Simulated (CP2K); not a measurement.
A run of CP2K 2026.2 is set up as follows.

File sio2_scf.inp:

```
&GLOBAL
  PROJECT sio2_scf
  RUN_TYPE ENERGY_FORCE
  PRINT_LEVEL LOW
&END GLOBAL
&FORCE_EVAL
  METHOD QS
  STRESS_TENSOR ANALYTICAL
  &DFT
    BASIS_SET_FILE_NAME BASIS_MOLOPT_UZH
    POTENTIAL_FILE_NAME POTENTIAL_UZH
    &MGRID
      CUTOFF 850
      REL_CUTOFF 60
      NGRIDS 4
    &END MGRID
    &QS
      METHOD GPW
      EPS_DEFAULT 1.0E-10
    &END QS
    &KPOINTS
      SCHEME MONKHORST-PACK 5 5 4
      GAMMA_CENTERED T
      SYMMETRY T
      SYMMETRY_BACKEND SPGLIB
    &END KPOINTS
    &SCF
      SCF_GUESS ATOMIC
      EPS_SCF 1.0E-6
      MAX_SCF 100
      ADDED_MOS 24
      CHOLESKY OFF
      EPS_EIGVAL 1.0E-7
      &DIAGONALIZATION ON
        ALGORITHM STANDARD
      &END DIAGONALIZATION
      &MIXING ON
        METHOD BROYDEN_MIXING
        ALPHA 0.4
        BETA 1.5
        NBUFFER 8
      &END MIXING
      &SMEAR ON
        METHOD FERMI_DIRAC
        ELECTRONIC_TEMPERATURE [K] 580.226
      &END SMEAR
    &END SCF
    &XC
      &XC_FUNCTIONAL
        &MGGA_X_SCAN
        &END MGGA_X_SCAN
        &MGGA_C_SCAN
        &END MGGA_C_SCAN
      &END XC_FUNCTIONAL
    &END XC
    &PRINT
      &KPOINTS ON
      &END KPOINTS
      &MULLIKEN ON
      &END MULLIKEN
      &MO ON
        ENERGIES T
        OCCUPATION_NUMBERS T
        &EACH
          QS_SCF 0
        &END EACH
        ADD_LAST NUMERIC
      &END MO
    &END PRINT
  &END DFT
  &SUBSYS
    &CELL
      A 4.9165578074 0.0000000000 0.0000000000
      B -2.4582789037 4.2578639604 0.0000000000
      C 0.0000000000 0.0000000000 5.4316252501
      PERIODIC XYZ
    &END CELL
    &COORD
      SCALED
      Si  0.4687982300 0.0000000000 0.6666666667
      Si  0.5312017700 0.5312017700 0.0000000000
      Si  0.0000000000 0.4687982300 0.3333333333
      O   0.7314397900 0.1445383600 0.4521804000
      O   0.8554616400 0.5869014300 0.1188470667
      O   0.4130985700 0.2685602100 0.7855137333
      O   0.2685602100 0.4130985700 0.2144862667
      O   0.5869014300 0.8554616400 0.8811529333
      O   0.1445383600 0.7314397900 0.5478196000
    &END COORD
    &KIND Si
      BASIS_SET DZVP-MOLOPT-PBE-GTH-q4
      POTENTIAL GTH-PBE-q4
    &END KIND
    &KIND O
      BASIS_SET DZVP-MOLOPT-PBE-GTH-q6
      POTENTIAL GTH-PBE-q6
    &END KIND
    &PRINT
      &ATOMIC_COORDINATES ON
      &END ATOMIC_COORDINATES
      &CELL ON
      &END CELL
    &END PRINT
  &END SUBSYS
  &PRINT
    &FORCES ON
    &END FORCES
    &STRESS_TENSOR ON
    &END STRESS_TENSOR
  &END PRINT
&END FORCE_EVAL
```

Potentials or basis: POTENTIAL_UZH Si GTH-PBE-q4, O GTH-PBE-q6; DZVP-MOLOPT-PBE-GTH basis.

Command:

```sh
$ OMP_NUM_THREADS=1 cp2k.psmp -i sio2_scf.inp -o sio2_scf.out
```

**Question.** Predict the band gap on the k mesh.

**Answer.** 7.04 eV, indirect (least direct gap 7.35 eV).

**Question.** Predict the Mulliken charges.

**Answer.** Si +1.34; O -0.67 e.

**Question.** Predict the pressure.

**Answer.** 0.7 GPa.

**Question.** Estimate the largest force.

**Answer.** 0.310 eV/Å.

Stress tensor (GPa, compression positive):
```
0.79 0.00 0.00
0.00 0.79 0.00
0.00 0.00 0.49
```

Caveat: the potentials were made for another functional, which shifts forces and pressure; an odd mesh through Γ misses points on the zone boundary, where band edges often lie; the basis of atomic orbitals isn't converged, which shifts pressures, moduli and gaps.

A run of the SCAN single point behind this (9 atoms in its input) took 4.8 min on one thread of Intel Xeon 6975P-C (Granite Rapids). The host was shared with other jobs.
